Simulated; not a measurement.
**MnNi (Pm-3m): electronic heat capacity from the density of states**

Method: DFT r2SCAN, scalar-relativistic, plane waves, PAW.

Plane waves to 500 eV, a k mesh through Γ of 16×16×12 on the computed 2-atom cell and Gaussian smearing (0.10 eV); collinear spin from starting moments 4.15 1.1 μB.

Relaxed cell: Pm-3m, a = 2.920 Å, b = 2.920 Å, c = 2.920 Å, α = 90.00°, β = 90.00°, γ = 90.00°, 2 atoms in the primitive cell. Whether it is the stable form of this composition wasn't checked.

The density of states at the Fermi level is 0.937 states/eV in the cell of 2 atoms (1 formula unit; both spins, tetrahedra on a 24×24×18 mesh). The run ends with a moment of 4.78 μB a cell (largest on a site 3.77 μB), and the figure is for this state; a paramagnetic sample can have a quite different one. Another magnetic order, if the compound takes it, can change N(E_F) and the shape of the cell a good deal.

Problem. What Sommerfeld coefficient does this give?

Solution. Per formula unit N(E_F) = 0.937 states/eV. γ = (π²/3) k_B² N(E_F) N_A = 2.357 mJ/(mol K²) per state/eV, so γ = 2.2 mJ/(mol K²), a mole of formula units. This is the bare band result: a measured γ of the same phase and magnetic order is as a rule larger by a factor 1 + λ from phonons and spin fluctuations. N(E_F) at one energy is sensitive to the mesh where the density of states has sharp peaks.

The state reached may not be the lowest one. Only parallel moments were tried here.

Only this magnetic start was tried.

Timing: the run behind this (2 atoms in its input, 2 SCF iterations) took 2 min (wall time) on one thread (processor not recorded). The command was `dft run input.yaml --threads 1 --pin off --max-ram 2560MiB --backend cpu --events-out ev --progress --plain --runs-dir out`. The program was a development build.
